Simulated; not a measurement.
## Pb: equation of state with r2SCAN

The system is Pb.

```
CELL_PARAMETERS angstrom
0.00000 2.47502 2.47502
2.47502 0.00000 2.47502
2.47502 2.47502 0.00000
ATOMIC_POSITIONS crystal
Pb 0.00000 0.00000 0.00000
```

* Program: an electronic-structure code
* Task: equation of state
* Functional: r2SCAN
* Potentials or basis: all-electron LAPW, scalar-relativistic
* Basis error allowed: 0.001 eV/atom
* k mesh: 9 × 9 × 9
* Occupations: fermi-dirac, width 0.05 eV
* Spin: no spin polarisation

| Quantity | Value |
| --- | --- |
| Equilibrium volume | 31.05 Å³/atom |
| Bulk modulus | 45 GPa |
| Pressure derivative of the bulk modulus | 5.2 |

Energy against volume, from the lowest point:
```
volume (Å³/atom)  energy (meV/atom)
          28.503              34.93
          29.110              19.38
          29.716               8.72
          30.323               2.42
          30.929               0.00
          31.535               1.01
          32.142               5.02
```

All runs of the series together: 46 s on 1 thread of Intel(R) Xeon(R) Platinum 8259CL CPU @ 2.50GHz (Skylake/Cascade Lake), on a shared host.

The cell as given is a measured one (30.32 Å³/atom); r2SCAN puts the equilibrium volume +2.4 % from it, thermal expansion not counted.

The run has no spin-orbit coupling, so splittings on Pb are missing.
